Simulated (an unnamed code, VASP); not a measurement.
This is a calculation of CdTe for VASP 6.6.1.

INCAR

```
  AGGAC = 1.0
  AGGAX = 1.0
  ALDAC = 0.0
  ALDAX = 1.0
  ALGO = Normal
  EDIFF = 1E-6
  EDIFFG = -0.01
  ENCUT = 600
  GGA = B5
  IBRION = 2
  ISIF = 3
  ISMEAR = -1
  IVDW = 13
  LASPH = T
  LCHARG = F
  LREAL = F
  LWAVE = F
  NELM = 80
  NSW = 60
  PREC = Accurate
  SIGMA = 0.05
  VDW_A1 = 0.44488865
  VDW_A2 = 4.0933009
  VDW_S6 = 1.0
  VDW_S8 = 2.34076671
```

File KPOINTS:

```
k-points
0
Gamma
  7 7 7
```

Contents of POSCAR:

```
CdTe
1.0
    0.0000000000      3.2050000000      3.2050000000
    3.2050000000      0.0000000000      3.2050000000
    3.2050000000      3.2050000000      0.0000000000
Te Cd
1 1
Direct
    0.7500000000      0.7500000000      0.7500000000
    0.0000000000      0.0000000000      0.0000000000
```

Potentials or basis: VASP PAW PBE potentials, release 64 (Te, Cd).

Command:

```console
$ cat potpaw_PBE.64/Te/POTCAR potpaw_PBE.64/Cd/POTCAR > POTCAR
$ mpirun -np 1 vasp_std > vasp.out
```

Translate it to the unnamed code. Potentials there: unnamed-code PAW.

As run (the cutoff follows the program's own potentials):

File input.yaml:

```yaml
crystal:
  lattice:
    - [0.0, 3.205, 3.205]
    - [3.205, 0.0, 3.205]
    - [3.205, 3.205, 0.0]
  atoms:
    - { symbol: Te, position: [0.75, 0.75, 0.75] }
    - { symbol: Cd, position: [0.0, 0.0, 0.0] }
hamiltonian:
  xc: blyp
  pseudopotentials: { kind: paw }
  dispersion: d4
kpoints:
  mp_grid: { grid: [7, 7, 7] }
scf:
  occupations: { method: fermi_dirac, width: 0.05 }
output:
  forces: true
  stress: true
relax:
  f_tol: 0.01
  max_steps: 40
  cell: { stress_tol: 0.05 }
```

Potentials or basis: unnamed-code PAW.

The run is started by

```sh
$ dft run input.yaml --threads 2 --pin off --max-ram 5632MiB --backend cpu --events-out ev --progress --plain --runs-dir out
```

Both were run:

|  | VASP | unnamed code | unnamed code less VASP |
| --- | --- | --- | --- |
| relaxed volume (Å³/atom) | 35.35 | 35.14 | -0.209 |
| relaxed cell length with the largest relative difference (Å) | 4.641 | 4.632 | -0.0092 |
| energy change over the relaxation (meV/atom) | -23 | -19 | +3.8 |

The two sets of potentials don't hold the same shells in valence.

Caveats: the PAW data sets were made with another functional, which shifts forces and pressure a little (VASP); the plane-wave basis is chosen anew once the cell has moved, so the energies of steps on either side of that aren't comparable (unnamed code); the PAW data sets come from PBE, with cores solved anew for the run's functional, which leaves a small shift of forces and pressure (unnamed code). Zero-point motion and thermal expansion aren't in these numbers.

Run times:

|  | VASP | unnamed code |
| --- | --- | --- |
| wall time | not given | 7.8 s |
| run on | 1 core | 2 threads |
| processor | Intel Xeon Platinum 8488C (Sapphire Rapids) | Intel Xeon Platinum 8488C (Sapphire Rapids) |
| launch command | `mpirun -np 1 vasp_std > vasp.out` | `dft run input.yaml --threads 2 --pin off --max-ram 5632MiB --backend cpu --events-out ev --progress --plain --runs-dir out` |

Each run was timed once on a host shared with other jobs, which can slow it. The unnamed code's time covers its whole relaxation, of 5 steps. The unnamed code was a development build.
